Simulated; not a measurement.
Geometry optimisation: input, command and trajectory.

```yaml
crystal:
  lattice:
    - [6.4206184233, -0.0131227831, 0.0100676838]
    - [3.2200711644, -0.0258415783, 6.4072528498]
    - [1.6194118342, -6.9998725499, 0.0241198811]
  atoms:
    - { symbol: Al, position: [0.9685763463, 0.3761034861, 0.4074698208] }
    - { symbol: B, position: [0.4801113854, 0.3708258724, 0.328096624] }
    - { symbol: Al, position: [0.1992455051, 0.8959045837, 0.4134458171] }
    - { symbol: Al, position: [0.7124273664, 0.8505139466, 0.4152750319] }
    - { symbol: Al, position: [0.3089351128, 0.1404010284, 0.5902546572] }
    - { symbol: Al, position: [0.763857219, 0.1382035302, 0.5891968522] }
    - { symbol: Al, position: [0.5119010908, 0.5638836663, 0.5534887785] }
    - { symbol: Al, position: [0.0529964174, 0.6163982236, 0.6014528952] }
    - { symbol: B, position: [0.0420400412, 0.3761324147, 0.0802596612] }
    - { symbol: B, position: [0.5517722736, 0.3633667572, 0.0763201073] }
    - { symbol: B, position: [0.2880700897, 0.8875546223, 0.0835480109] }
    - { symbol: B, position: [0.7975830368, 0.876822492, 0.0759468449] }
    - { symbol: B, position: [0.2032877787, 0.1235986484, 0.9435628562] }
    - { symbol: B, position: [0.7087051905, 0.1249776247, 0.9369516617] }
    - { symbol: Al, position: [0.4675908956, 0.6302179047, 0.8975464495] }
    - { symbol: B, position: [0.9538313149, 0.6287752753, 0.9403566479] }
    - { symbol: W, position: [0.3952581293, 0.1286739785, 0.1947653392] }
    - { symbol: W, position: [0.8845831595, 0.1288825596, 0.1913067134] }
    - { symbol: W, position: [0.6427940195, 0.6202690751, 0.1871243796] }
    - { symbol: W, position: [0.1441162711, 0.6252370254, 0.1907878311] }
    - { symbol: W, position: [0.8819637301, 0.359445312, 0.8166140204] }
    - { symbol: W, position: [0.3528224705, 0.3604147858, 0.8387282377] }
    - { symbol: W, position: [0.0925838753, 0.8929003828, 0.8186203158] }
    - { symbol: W, position: [0.612477357, 0.8951703165, 0.8239381067] }
  symmetry: { detect: false }
basis:
  ecutwfc: 420
kpoints:
  mp_grid: { grid: [4, 3, 3] }
hamiltonian:
  xc: pbe
scf:
  occupations: { method: gaussian, width: 0.1 }
  lower_state_search: "off"
output:
  forces: true
  stress: true
  eigenvalues: true
relax:
  adjacent_minimum: "off"
  f_tol: 0.04
  max_steps: 25
  cell: { stress_tol: 0.3 }
```

```bash
dft run input.yaml --threads 4 --pin off --max-ram 9216MiB --backend cpu --events-out ev --progress --plain --runs-dir out
```

Method: DFT PBE, scalar-relativistic, plane waves, PAW.

Of 5 frames 5 are shown, positions in Å and forces in eV/Å; the SCF threshold varies from step to step. Steps run on the plane waves of an earlier cell, with a Pulay correction in the pressure. The basis is chosen afresh for the last frame, the zero of the energies, and can be on the way; energy and pressure step there, also at an unchanged geometry.

```xyz
24
Lattice="6.4206 -0.0131 0.0101 3.2201 -0.0258 6.4073 1.6194 -6.9999 0.0241" Properties=species:S:1:pos:R:3:forces:R:3 pbc="T T T" step=1 free_energy_over_end_meV_per_atom=1.60 pressure_GPa=0.11
Al    8.0898   -2.8747    2.4294   -0.0250   -0.0190    0.0060
B     4.8080   -2.3125    2.3887    0.0200   -0.0500    0.0190
Al    4.8337   -2.9198    5.7523   -0.0040    0.0110   -0.0270
Al    7.9854   -2.9382    5.4666    0.0250   -0.0050   -0.0240
Al    3.3915   -4.1394    0.9169    0.0110   -0.0510    0.0290
Al    6.3036   -4.1379    0.9074    0.0020   -0.0410    0.0120
Al    5.9988   -3.8956    3.6314   -0.0110   -0.0050   -0.0160
Al    3.2991   -4.2267    3.9645    0.0130   -0.0160    0.0100
B     1.6111   -0.5721    2.4123   -0.0270    0.0170    0.0190
B     4.8364   -0.5509    2.3356    0.0190    0.0330    0.0110
B     4.8429   -0.6115    5.6917   -0.0480    0.0250    0.0050
B     8.0674   -0.5647    5.6279   -0.0150    0.0490   -0.0180
B     3.2312   -6.6107    0.8167    0.0100    0.0660   -0.0050
B     6.4701   -6.5711    0.8305    0.0300    0.0660   -0.0170
Al    6.4851   -6.3051    4.0643    0.0170    0.0100   -0.0370
B     9.6717   -6.6111    4.0610    0.0150    0.0480   -0.0310
W     3.2675   -1.3718    0.8331    0.0360   -0.0310    0.0980
W     6.4044   -1.3541    0.8393    0.0350    0.0400    0.0250
W     6.4275   -1.3343    3.9852   -0.0060   -0.0130   -0.1260
W     3.2476   -1.3535    4.0121    0.0620   -0.0540   -0.0560
W     8.1426   -5.7371    2.3316   -0.0820    0.0320    0.0470
W     4.7841   -5.8849    2.3331   -0.0460    0.0380    0.1060
W     4.7953   -5.7545    5.7417   -0.0580   -0.0390   -0.0130
W     8.1493   -5.7986    5.7616    0.0260   -0.1110   -0.0130
24
Lattice="6.4973 -0.0064 0.0033 3.2519 -0.0167 6.3452 1.6314 -6.9954 0.0159" Properties=species:S:1:pos:R:3:forces:R:3 pbc="T T T" step=2 free_energy_over_end_meV_per_atom=0.37 pressure_GPa=-0.30
Al    8.1750   -2.8678    2.3963   -0.0210   -0.0300   -0.0060
B     4.8674   -2.3071    2.3591   -0.0030   -0.0260   -0.0170
Al    4.8817   -2.9076    5.6964   -0.0030    0.0880    0.0530
Al    8.0767   -2.9248    5.3997   -0.0150    0.0580   -0.0050
Al    3.4279   -4.1374    0.9044    0.0160   -0.0230    0.0090
Al    6.3718   -4.1336    0.8855   -0.0200   -0.0350   -0.0050
Al    6.0613   -3.8835    3.5899    0.0030   -0.0140   -0.0200
Al    3.3357   -4.2162    3.9215    0.0330   -0.0360   -0.0210
B     1.6271   -0.5683    2.3876   -0.0160    0.1090    0.0180
B     4.8923   -0.5447    2.3103    0.0070    0.0310   -0.0180
B     4.8917   -0.6043    5.6358   -0.0300   -0.0390    0.0010
B     8.1570   -0.5539    5.5662   -0.0100    0.0470   -0.0310
B     3.2612   -6.5935    0.7999    0.0020    0.0070    0.0690
B     6.5394   -6.5542    0.8105    0.0170   -0.0130    0.0110
Al    6.5503   -6.2891    4.0152    0.0040   -0.0180   -0.0040
B     9.7761   -6.5893    4.0045    0.0050   -0.0220   -0.0350
W     3.3069   -1.3643    0.8296    0.0640   -0.1150   -0.0500
W     6.4821   -1.3351    0.8274   -0.0480   -0.1050   -0.0480
W     6.5010   -1.3180    3.9305   -0.0520   -0.0240    0.0600
W     3.2852   -1.3460    3.9645    0.0340   -0.0010    0.0730
W     8.2246   -5.7229    2.3004    0.1220    0.0170    0.1270
W     4.8294   -5.8779    2.3088   -0.1310    0.0320    0.1130
W     4.8340   -5.7510    5.6751   -0.0860    0.0410   -0.2080
W     8.2347   -5.7972    5.6925    0.1270    0.0730   -0.0670
24
Lattice="6.4972 -0.0103 0.0033 3.2518 -0.0189 6.3371 1.6356 -6.9965 0.0161" Properties=species:S:1:pos:R:3:forces:R:3 pbc="T T T" step=3 free_energy_over_end_meV_per_atom=0.06 pressure_GPa=-0.09
Al    8.1752   -2.8741    2.3932   -0.0020   -0.0180   -0.0010
B     4.8681   -2.3128    2.3559   -0.0160   -0.0160   -0.0180
Al    4.8831   -2.9071    5.6937   -0.0010    0.0290    0.0200
Al    8.0786   -2.9270    5.3914   -0.0020    0.0110    0.0050
Al    3.4325   -4.1421    0.9029    0.0060   -0.0050   -0.0070
Al    6.3735   -4.1413    0.8859   -0.0120   -0.0170   -0.0140
Al    6.0634   -3.8885    3.5868   -0.0020   -0.0160    0.0120
Al    3.3415   -4.2155    3.9151    0.0150    0.0030   -0.0060
B     1.6249   -0.5685    2.3850   -0.0020    0.0570    0.0130
B     4.8929   -0.5485    2.3071    0.0000    0.0220   -0.0210
B     4.8897   -0.6075    5.6299   -0.0150   -0.0380    0.0000
B     8.1562   -0.5567    5.5567   -0.0070    0.0100   -0.0070
B     3.2644   -6.5940    0.8001    0.0060   -0.0120    0.0240
B     6.5456   -6.5573    0.8100    0.0010   -0.0150    0.0160
Al    6.5557   -6.2936    4.0102    0.0120   -0.0110    0.0050
B     9.7792   -6.5950    3.9973    0.0020   -0.0130   -0.0170
W     3.3112   -1.3714    0.8273    0.0200    0.0110   -0.0300
W     6.4787   -1.3438    0.8239    0.0110    0.0180   -0.0050
W     6.4974   -1.3238    3.9280    0.0090   -0.0010    0.0300
W     3.2877   -1.3484    3.9626   -0.0100    0.0100    0.0270
W     8.2352   -5.7262    2.3052   -0.0050   -0.0100   -0.0190
W     4.8275   -5.8806    2.3129   -0.0150   -0.0190    0.0070
W     4.8315   -5.7508    5.6555    0.0300    0.0040   -0.0100
W     8.2457   -5.7992    5.6804   -0.0220    0.0160   -0.0050
24
Lattice="6.4986 -0.0118 0.0042 3.2534 -0.0197 6.3328 1.6376 -6.9972 0.0164" Properties=species:S:1:pos:R:3:forces:R:3 pbc="T T T" step=4 free_energy_over_end_meV_per_atom=0.02 pressure_GPa=0.02
Al    8.1774   -2.8770    2.3923   -0.0040   -0.0060   -0.0010
B     4.8684   -2.3156    2.3535   -0.0080   -0.0060   -0.0100
Al    4.8853   -2.9068    5.6929    0.0020    0.0050    0.0040
Al    8.0825   -2.9279    5.3888    0.0010   -0.0010    0.0000
Al    3.4354   -4.1435    0.9026    0.0000    0.0010   -0.0060
Al    6.3747   -4.1445    0.8855   -0.0030   -0.0050   -0.0060
Al    6.0659   -3.8917    3.5870    0.0050   -0.0070    0.0160
Al    3.3457   -4.2154    3.9119    0.0030    0.0050   -0.0020
B     1.6251   -0.5670    2.3843   -0.0040    0.0270    0.0080
B     4.8943   -0.5501    2.3051   -0.0010    0.0070   -0.0080
B     4.8906   -0.6107    5.6267   -0.0050   -0.0210   -0.0050
B     8.1585   -0.5571    5.5530   -0.0040    0.0050    0.0000
B     3.2673   -6.5955    0.8006    0.0020   -0.0090    0.0070
B     6.5488   -6.5588    0.8103    0.0020   -0.0100    0.0050
Al    6.5602   -6.2969    4.0077    0.0110   -0.0090    0.0020
B     9.7831   -6.5968    3.9952   -0.0010   -0.0120   -0.0080
W     3.3135   -1.3719    0.8253    0.0080    0.0070   -0.0040
W     6.4802   -1.3446    0.8241    0.0130    0.0020   -0.0030
W     6.4994   -1.3264    3.9279    0.0070    0.0110    0.0060
W     3.2883   -1.3486    3.9617    0.0000   -0.0020    0.0040
W     8.2391   -5.7285    2.3038   -0.0140    0.0000    0.0020
W     4.8295   -5.8830    2.3132    0.0010   -0.0020   -0.0060
W     4.8361   -5.7514    5.6505   -0.0020    0.0060    0.0010
W     8.2494   -5.8005    5.6764   -0.0070    0.0110    0.0020
24
Lattice="6.4986 -0.0118 0.0042 3.2534 -0.0197 6.3328 1.6376 -6.9972 0.0164" Properties=species:S:1:pos:R:3:forces:R:3 pbc="T T T" step=5 free_energy_over_end_meV_per_atom=0.00 pressure_GPa=0.02
Al    8.1774   -2.8770    2.3923   -0.0040   -0.0060   -0.0010
B     4.8684   -2.3156    2.3535   -0.0080   -0.0060   -0.0100
Al    4.8853   -2.9068    5.6929    0.0020    0.0050    0.0040
Al    8.0825   -2.9279    5.3888    0.0010   -0.0010    0.0000
Al    3.4354   -4.1435    0.9026    0.0000    0.0010   -0.0060
Al    6.3747   -4.1445    0.8855   -0.0030   -0.0050   -0.0060
Al    6.0659   -3.8917    3.5870    0.0050   -0.0070    0.0160
Al    3.3457   -4.2154    3.9119    0.0030    0.0050   -0.0020
B     1.6251   -0.5670    2.3843   -0.0040    0.0270    0.0080
B     4.8943   -0.5501    2.3051   -0.0010    0.0070   -0.0070
B     4.8906   -0.6107    5.6267   -0.0050   -0.0210   -0.0050
B     8.1585   -0.5571    5.5530   -0.0040    0.0050    0.0000
B     3.2673   -6.5955    0.8006    0.0020   -0.0090    0.0070
B     6.5488   -6.5588    0.8103    0.0020   -0.0100    0.0050
Al    6.5602   -6.2969    4.0077    0.0110   -0.0090    0.0020
B     9.7831   -6.5968    3.9952   -0.0010   -0.0110   -0.0080
W     3.3135   -1.3719    0.8253    0.0080    0.0070   -0.0040
W     6.4802   -1.3446    0.8241    0.0130    0.0020   -0.0030
W     6.4994   -1.3264    3.9279    0.0070    0.0110    0.0060
W     3.2883   -1.3486    3.9617    0.0000   -0.0020    0.0040
W     8.2391   -5.7285    2.3038   -0.0140    0.0000    0.0020
W     4.8295   -5.8830    2.3132    0.0010   -0.0020   -0.0060
W     4.8361   -5.7514    5.6505   -0.0020    0.0060    0.0010
W     8.2494   -5.8005    5.6764   -0.0070    0.0110    0.0020
```

Time: 69 s on 4 threads of Intel(R) Xeon(R) Platinum 8375C CPU @ 2.90GHz (Ice Lake), with other jobs on the host, peak memory 1.2 GiB.

The k mesh is coarse. Spin–orbit coupling is left out, which can shift energies with elements as heavy as these.